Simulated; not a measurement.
# TiPd2 (I4/mmm): further runs, part 2 of 2

## (4) Relaxation of cell and atoms, revPBE

The input, input.yaml:

```yaml
crystal:
  lattice:
    - [-1.637398, 1.637398, 4.388233]
    - [1.637398, -1.637398, 4.388233]
    - [1.637398, 1.637398, -4.388233]
  atoms:
    - { symbol: Pd, position: [0.343135, 0.343135, 0.0] }
    - { symbol: Pd, position: [0.656865, 0.656865, 0.0] }
    - { symbol: Ti, position: [0.0, 0.0, 0.0] }
hamiltonian:
  xc: revpbe
  pseudopotentials: { kind: paw }
kpoints:
  mp_grid: { grid: [11, 11, 11] }
scf:
  occupations: { method: fermi_dirac, width: 0.05 }
output:
  forces: true
  stress: true
  eigenvalues: true
relax:
  f_tol: 0.01
  max_steps: 40
  cell: { stress_tol: 0.05 }
```

Potentials or basis: built-in PAW.

The run is started by

```sh
dft run input.yaml --threads 2 --pin off --max-ram 5632MiB --backend cpu --events-out ev --progress --plain --runs-dir out
```

What it wrote:

```text
Warning: RAYON_NUM_THREADS=2 ignored (pool sized by the plan → 2); use --threads N
basis.fft_grid_basis auto: the FFT boxes are laid along the combinations [[1, 0, 1], [0, 1, 1], [0, 0, 1]] of the cell's own vectors, 3.275, 3.275 and 4.962 Å long. The dense box has 24×24×36 points. Along the cell's own vectors, as sized, it would have 36×36×36, 2.25 times as many. Of the 16 symmetry operations that the crystal satisfies within crystal.symmetry.tolerance (time reversal apart; of a slab, those that keep its plane) the dense box along the cell's own vectors carries 16, and the one as laid loses 12 of those. basis.fft_grid_basis: typed keeps the cell's own vectors: state it where this run's energies or levels are differenced outside the engine with another run's, or held beside a run that keeps those vectors.
Engine: dft, x86_64-unknown-linux-gnu
Pseudopotentials: kind: paw
Pseudopotential: Pd, paw, valence charge 18, recommended cutoff 420 eV (normal), Pd.paw
Pseudopotential: Ti, paw, valence charge 12, recommended cutoff 420 eV (normal), Ti.paw
Functional definition: revPBE
  parameter kappa = 1.245
[... 135 lines left out ...]
  k-point 2: bands = ["-67.0318", "-67.0069", "-40.1029", "-32.8245", "-32.7947", "-32.7734", "-32.7315", "-32.7182", "-32.6357", "-16.2803", "-16.2588", "-16.2560", "11.4682", "13.5440", "13.6303", "13.7539", "13.8266", "14.4050", "14.4106", "14.5194", "14.7208", "15.4063", "15.7796", "17.2045", "18.1915", "18.4498", "18.7205", "19.3676", "23.2686"]
  k-point 125: bands = ["-67.0263", "-67.0138", "-40.1076", "-32.7983", "-32.7925", "-32.7385", "-32.7249", "-32.7047", "-32.6943", "-16.2898", "-16.2365", "-16.2277", "12.4737", "12.4906", "12.5910", "12.7849", "14.0383", "14.2559", "14.5702", "14.8357", "15.3896", "15.7184", "15.7784", "16.6183", "17.9999", "19.0467", "19.1218", "19.2305", "19.4260"]
--- Relaxed structure (5 steps of the walk, 5 accepted, 1 SCFs on fresh bases) ---
  F+E_penalty+E_count = -16461.34138406 eV   max|allowed force component| = 7.842e-5 eV/Å   (the final SCF, on the basis selected at the relaxed cell)
  cell:  # Å, volume = 47.6442 Å³
    - [-1.6453202931041264, 1.6453202931041264, 4.3999636648511045]
    - [1.6453202931041264, -1.6453202931041264, 4.3999636648511045]
    - [1.6453202931041264, 1.6453202931041264, -4.3999636648511045]
  atoms:
    - { symbol: Pd, position: [0.3433328922877573, 0.3433328922877573, 9.384198671668677e-34] }
    - { symbol: Pd, position: [0.6566671077122428, 0.6566671077122428, 1.2335539348004163e-33] }
    - { symbol: Ti, position: [1.5441895583109714e-21, 1.5441895583080503e-21, -2.1296665980679843e-33] }
```

It took 71 s on 2 threads of Intel Xeon at 2.50GHz (Skylake/Cascade Lake), shared host; peak memory 0.47 GiB.

Results:

```yaml
Free_energy: -16461.3414 eV
Relaxed_volume: 15.88 Å³/atom
Relaxed_cell: a = 4.977 Å, b = 4.977 Å, c = 4.977 Å, α = 141.39°, β = 141.39°, γ = 55.74°
Space_group_after_relaxing_to_0.05_Å: I4/mmm (No. 139)
Energy_gained_by_relaxing: 1.2 meV/atom
Ionic_steps: 6
Pressure_after_relaxing: 0.0 GPa
Band_gap_on_the_k_mesh: none (metal or under the smearing width)
```

The path:
```
step  energy change (eV)  largest force (eV/Å)  volume (Å³)
   1              0.0000                0.0079        47.06
   2              0.0000                0.0545        48.20
   3             -0.0032                0.0114        47.66
   4             -0.0033                0.0035        47.66
   5             -0.0033                0.0000        47.64
   6             -0.0035                0.0001        47.64
```

Final structure:
```
Pd Ti
1.0
    -1.64532    1.64532    4.39996
     1.64532   -1.64532    4.39996
     1.64532    1.64532   -4.39996
Pd Ti
2 1
Direct
  0.34333 0.34333 0.00000
  0.65667 0.65667 0.00000
  0.00000 0.00000 0.00000
```

Caveat: the plane-wave basis is chosen anew once the cell has moved, so the energies of steps on either side of that aren't comparable; the PAW data sets come from PBE, with cores solved anew for the run's functional, which leaves a small shift of forces and pressure.

## (5) Relaxation of cell and atoms, BLYP

input.yaml: that of step 4 with these lines changed.

```diff
@@ -10,3 +10,3 @@
 hamiltonian:
-  xc: revpbe
+  xc: blyp
   pseudopotentials: { kind: paw }
@@ -20,2 +20,6 @@
   eigenvalues: true
+  write_density: true
+  write_potential: true
+  elf: true
+  volumetric_format: npy
 relax:
```

The run is started by

```sh
dft run input.yaml --threads 2 --pin off --max-ram 5632MiB --backend cpu --events-out ev --progress --plain --runs-dir out
```

Run time: 87 s. Hardware: 2 threads of Intel Xeon at 2.50GHz (Skylake/Cascade Lake), shared host; peak memory 0.5 GiB.

It converged, with:

```yaml
Free_energy: -16483.0061 eV
Relaxed_volume: 16.38 Å³/atom
Relaxed_cell: a = 5.024 Å, b = 5.024 Å, c = 5.024 Å, α = 141.33°, β = 141.33°, γ = 55.84°
Space_group_after_relaxing_to_0.05_Å: I4/mmm (No. 139)
Energy_gained_by_relaxing: 14.0 meV/atom
Ionic_steps: 6
Pressure_after_relaxing: 0.0 GPa
Largest_force_after_relaxing: 0.004 eV/Å
Band_gap_on_the_k_mesh: none (metal or under the smearing width)
```

Forces in eV/Å, atoms in the order of the input:
```
Pd   0.000  0.000 -0.004
Pd   0.000  0.000  0.004
Ti   0.000  0.000  0.000
```

Step by step:
```csv
step,energy change (eV),largest force (eV/Å),volume (Å³)
1,0.0000,0.0707,47.06
2,-0.0071,0.1441,51.14
3,-0.0408,0.0423,49.32
4,-0.0413,0.0095,49.13
5,-0.0413,0.0042,49.14
6,-0.0420,0.0041,49.14
```

Final structure:
```
Pd Ti
1.0
    -1.66350    1.66350    4.43951
     1.66350   -1.66350    4.43951
     1.66350    1.66350   -4.43951
Pd Ti
2 1
Direct
  0.34446 0.34446 0.00000
  0.65554 0.65554 0.00000
  0.00000 0.00000 0.00000
```

Levels at points of the mesh, in eV from the Fermi level:
| k point | band 22 | band 23 | band 24 | band 25 | band 26 | band 27 |
| --- | --- | --- | --- | --- | --- | --- |
| (0.00, 0.00, 0.00) | -2.30 | -1.49 | -0.50 | 0.79 | 0.79 | 0.87 |

Caveat: the plane-wave basis is chosen anew once the cell has moved, so the energies of steps on either side of that aren't comparable; the PAW data sets come from PBE, with cores solved anew for the run's functional, which leaves a small shift of forces and pressure.

## (6) Overview

```csv
level,gap on the mesh (eV),pressure (GPa),relaxed volume (Å³/atom)
PBEsol,none,0.0,14.91
RPBE,none,0.0,16.00
revPBE,none,0.0,15.88
BLYP,none,0.0,16.38
```

Alike in all rows: task relaxation of cell and atoms; potentials or basis built-in PAW; no spin polarisation; cell relaxed; k mesh 11 × 11 × 11; cutoff (eV) 420; smearing fermi-dirac 0.05 eV.

Caveats: the plane-wave basis is chosen anew once the cell has moved, so the energies of steps on either side of that aren't comparable; the PAW data sets come from PBE, with cores solved anew for the run's functional, which leaves a small shift of forces and pressure.

Total energies depend on the potentials used, so only differences within one code and one set of settings carry meaning.
